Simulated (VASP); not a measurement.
NaHg2 under changes of volume

One of the cells (24.056 Å³/atom); the others are scaled copies at fixed shape and fractional positions:

```
Hg Na
1.0
     5.06231    0.00000    0.00000
    -2.53115    4.38409    0.00000
     0.00000    0.00000    3.25179
Hg Na
2 1
Direct
  0.66667 0.33333 0.50000
  0.33333 0.66667 0.50000
  0.00000 0.00000 0.00000
```

- Program: VASP 6.6.1
- Functional: PBE
- Potentials or basis: VASP PAW PBE potentials, release 64 (Hg, Na_pv)
- Cutoff: 520 eV
- k mesh: 6 × 6 × 8
- Occupations: fermi-dirac, width 0.05 eV
- Spin: no spin polarisation

```csv
volume (Å³/atom),energy over the lowest point (meV/atom),pressure (GPa)
22.170,53.46,5.7
22.641,38.16,4.6
23.113,?,?
24.056,9.24,2.1
24.528,3.85,1.5
25.000,0.00,1.0
```

What does the run at 23.113 Å³/atom give?

Energy over the lowest point 26.00 meV/atom; pressure 3.6 GPa.

Worked out: A Birch-Murnaghan fit of order 3 (a polynomial in V^(-2/3)) to the other rows has no minimum within the range. It gives 25.99 meV/atom at 23.113 Å³/atom, against the run's 26.00, and -dE/dV = 3.7 GPa, against 3.6.

Energies are extrapolated to zero smearing.

Timing: 5 timed runs behind this (PBE equation of state; inputs of 3 atoms) took 23 to 24 s of wall time each (median 24 s), on one MPI rank of Intel Xeon Platinum 8559C (Emerald Rapids). Launch command: `mpirun -np 1 vasp_std > vasp.out`. The hosts were shared with other jobs.
